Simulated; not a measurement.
Computed with DFT PBEsol, scalar-relativistic, plane waves, PAW.

Cutoff 420 eV; k points 9×9×4 on the computed 4-atom cell (Γ-centred); Gaussian smearing, width 0.02 eV; no spin polarisation.

```
CELL_PARAMETERS angstrom
3.78362 0.00000 0.00000
-1.89181 3.27671 0.00000
0.00000 0.00000 6.81026
ATOMIC_POSITIONS crystal
Al 0.33333 0.66667 0.03869
Al 0.66667 0.33333 0.53869
As 0.33333 0.66667 0.33731
As 0.66667 0.33333 0.83731
```

(1) Is this geometry at equilibrium? Which atom feels the largest force?

(2) Give all forces and the stress.

The smearing is narrow for a metal on this mesh.

Answers

(1) It isn't. Atom 1 (Al) feels (0.00, 0.00, -7.53) eV/Å, 7.530 eV/Å in size, and symmetry-related atoms feel the same size.

(2)
| atom | Fx | Fy | Fz |
| --- | --- | --- | --- |
| Al1 | 0.000 | 0.000 | -7.530 |
| Al2 | 0.000 | 0.000 | -7.530 |
| As3 | 0.000 | 0.000 | 7.530 |
| As4 | 0.000 | 0.000 | 7.530 |
Stress (GPa, compression positive):
```
 1.70  0.00  0.00
 0.00  1.70  0.00
 0.00  0.00 31.74
```

This wurtzite form isn't the usual stable structure of the compound.

The PBEsol single point behind this (4 atoms in its input) took 10 s of wall time on one thread (processor not recorded). The command was `dft run input.yaml --threads 1 --pin off --max-ram 1331MiB --backend cpu --events-out ev --progress --plain --runs-dir out`. The program was a development build.
